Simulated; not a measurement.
Random displacements in Nb₂O₅

Level of theory: DFT r2SCAN, scalar-relativistic, plane waves, PAW. The runs took a 500 eV cutoff, a Γ-centred 6×6×6 mesh and Gaussian smearing (0.05 eV). No spin polarisation. Energies are free energies at this smearing, counted from the undisturbed cell; pressure is positive in compression.

Reference structure (relaxed at this level; it needn't be the usual structure):

```yaml
crystal:
  lattice:
    - [6.44747, -1.91193, 0.00769]
    - [6.44747, 1.91193, 0.00769]
    - [-0.05359, 0.00000, 3.98238]
  atoms:
    - { symbol: Nb, position: [0.85365, 0.85365, 0.93349] }
    - { symbol: Nb, position: [0.14635, 0.14635, 0.06651] }
    - { symbol: O, position: [0.85121, 0.85121, 0.48794] }
    - { symbol: O, position: [0.14879, 0.14879, 0.51206] }
    - { symbol: O, position: [0.00000, 0.00000, 0.00000] }
    - { symbol: O, position: [0.68479, 0.68479, 0.00397] }
    - { symbol: O, position: [0.31521, 0.31521, 0.99603] }
```

The atoms are displaced (Å, in the unstrained cell):

```tsv
atom	ux	uy	uz
Nb1	0.142	-0.082	0.078
Nb2	-0.096	-0.056	0.038
O3	-0.105	0.170	0.151
O4	-0.035	0.089	-0.187
O5	0.026	0.050	-0.155
O6	0.022	-0.103	-0.013
O7	0.045	-0.068	0.088
```

The cell is not strained.

(1) What are the energy change, the stress and the forces?

Answers

(1) ΔE = 296.7 meV/atom; stress (xx, yy, zz, yz, xz, xy; compression positive) (19.57, -7.02, 34.29, 1.79, 4.40, 0.12) GPa; gap on the mesh 2.90 eV.
```tsv
atom	Fx (eV/Å)	Fy	Fz
Nb1	-6.42	-0.09	1.01
Nb2	5.70	-1.25	-10.80
O3	0.65	-0.88	-1.85
O4	-0.22	0.34	11.58
O5	0.69	0.07	0.00
O6	-1.00	1.03	0.02
O7	0.60	0.78	0.05
```

Cost: 1 run of about 1.4 core-minutes, on Arm Neoverse V2 (shared hosts).